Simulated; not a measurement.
A run of the program:

Contents of input.yaml:

```yaml
crystal:
  lattice:
    - [3.842, 0.0, 0.0]
    - [-1.921, 3.3272696013, 0.0]
    - [0.0, 0.0, 6.403]
  atoms:
    - { symbol: Te, position: [0.6666666667, 0.3333333333, 0.75] }
    - { symbol: Te, position: [0.3333333333, 0.6666666667, 0.25] }
    - { symbol: Ti, position: [0.0, 0.0, 0.5] }
    - { symbol: Ti, position: [0.0, 0.0, 0.0] }
hamiltonian:
  xc: rpbe
  pseudopotentials: { kind: paw_fr }
magnetization:
  noncollinear: true
  spin_orbit: true
kpoints:
  mp_grid: { grid: [6, 6, 3] }
scf:
  occupations: { method: gaussian, width: 0.1 }
output:
  forces: true
  stress: true
  eigenvalues: true
```

Potentials or basis: built-in PAW.

Run with:

```console
$ dft run input.yaml --threads 2 --pin off --max-ram 5632MiB --backend cpu --events-out ev --progress --plain --runs-dir out
```

Hardware: 2 threads of Intel(R) Xeon(R) Platinum 8175M CPU @ 2.50GHz (Skylake/Cascade Lake), on a shared host.

How long does it take, and how much memory?

It took 8.6 s on 2 threads of Intel(R) Xeon(R) Platinum 8175M CPU @ 2.50GHz (Skylake/Cascade Lake) (shared host), peak memory 0.72 GiB. Counts: scf iterations 9, plane waves 1617, k points 14, bands 68.
